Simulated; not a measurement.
Runs of the program on Cu2O (Cuprite). Symmetry: Pn-3m, No. 224, cubic system. The conventional cell has a = 4.260 Å, b = 4.260 Å, c = 4.260 Å, α = 90.00°, β = 90.00°, γ = 90.00°. Around Cu (site symmetry -3m) lie 2 O at 1.84 Å. O (site symmetry -43m) has 4 Cu at 1.84 Å as nearest neighbours.

| task | level | potentials or basis | U | cell | cutoff (eV) | points for each segment of the path | hubbard projectors | double counting | gap on the mesh (eV) | pressure (GPa) | relaxed volume (Å³/atom) |
| --- | --- | --- | --- | --- | --- | --- | --- | --- | --- | --- | --- |
| relaxation of cell and atoms | RPBE | built-in PAW | - | relaxed | 420 | - | - | - | 0.40 | 0.0 | 13.76 |
| band structure | LDA+U | built-in PAW | Cu d U = 7 eV | as given | 420 | 14 | ortho-atomic (the default) | fll (the default) | 0.99 | (a) | - |
| band structure | PBE | built-in PAW earlier set | - | as given | 1050 | 14 | - | - | (b) | 3.2 | - |
| relaxation of cell and atoms | r2SCAN+D4 | built-in PAW | - | relaxed | 500 | - | - | - | (c) | 0.0 | 12.62 |

Alike in all rows: no spin polarisation; k mesh 6 × 6 × 6; smearing fermi-dirac 0.05 eV.

Q: Fill in the values left out.

A: (a) -3.6; (b) 0.54; (c) 0.82.

Caveats: the PAW data sets come from PBE, with cores solved anew for the run's functional, which leaves a small shift of forces and pressure (some runs); the plane-wave basis is chosen anew once the cell has moved, so the energies of steps on either side of that aren't comparable (some runs).

A k mesh can miss the band edges.

Wall times with 6 atoms in the input: LDA+U band structure, 10 s; RPBE cell relaxation, 16 s; r2SCAN+D4 cell relaxation, 20 s; PBE band structure, 27 s. They ran on 2 threads of Arm Neoverse V2. Launch command: `dft run input.yaml --threads 2 --pin off --max-ram 5120MiB --backend cpu --events-out ev --progress --plain --runs-dir out`. The times give a sense of scale, and aren't a controlled comparison. The hosts were shared, and the program was a development build.
